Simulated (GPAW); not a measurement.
Runs of GPAW 26.7.0 on MoSe4. The cell holds a slab with vacuum, 5 atoms: a = 3.320 Å, b = 3.320 Å, c = 46.875 Å, α = 90.00°, β = 90.00°, γ = 120.00°. 

```csv
level,potentials or basis,gap on the mesh (eV),largest force (eV/Å),work function (eV)
revPBE,"the program's PAW data sets (release 1.2.1) made for this functional, pw",none,0.40,6.40
RPBE,"the program's PAW data sets (release 1.2.1) made for this functional, pw",none,(a),6.40
PBEsol,"PAW data sets generated in the run's folder for this functional, pw",none,0.15,6.52
LDA,"the program's PAW data sets (release 1.2.1) made for this functional, pw",none,0.44,(b)
r2SCAN,"GPAW PAW data sets (gpaw-data 1.2.1), pw",none,-,6.79
WC,"PAW data sets generated in the run's folder for this functional, pw",none,0.09,6.52
PBE,"GPAW PAW data sets (gpaw-data 1.2.1), pw",none,0.25,6.47
BEEF-vdW,"GPAW PAW data sets (gpaw-data 1.2.1), pw",none,0.48,6.69
```

Alike in all rows: task single point; no spin polarisation; cell the (0 0 1) slab of MoSe2, cut from the database cell, not relaxed; k mesh 9 × 9 × 1; cutoff (eV) 450; smearing fermi-dirac 0.05 eV.

Problem. Estimate the missing entries.

Solution. (a) 0.45; (b) 6.68.

Caveats: the PAW data sets were made with another functional, which shifts forces and pressure a little (some runs).

A k mesh can miss the band edges, and the runs leave out spin-orbit coupling on Mo, Se.

A gap of «none» marks a metal or a gap under the smearing width.

Not every run made on this cell is shown here.

Cost: 8 timed runs behind this (inputs of 5 atoms) took 2.2 to 9.3 min of wall time each (median 3.5 min), on one thread of Arm Neoverse V2. For example: PBE single point, 2.2 min; LDA single point, 2.7 min; RPBE single point, 3.3 min; WC single point, 3.8 min; revPBE single point, 4.2 min; r2SCAN single point, 9.3 min. Each time covers all that its run computed. The hosts were shared with other jobs.
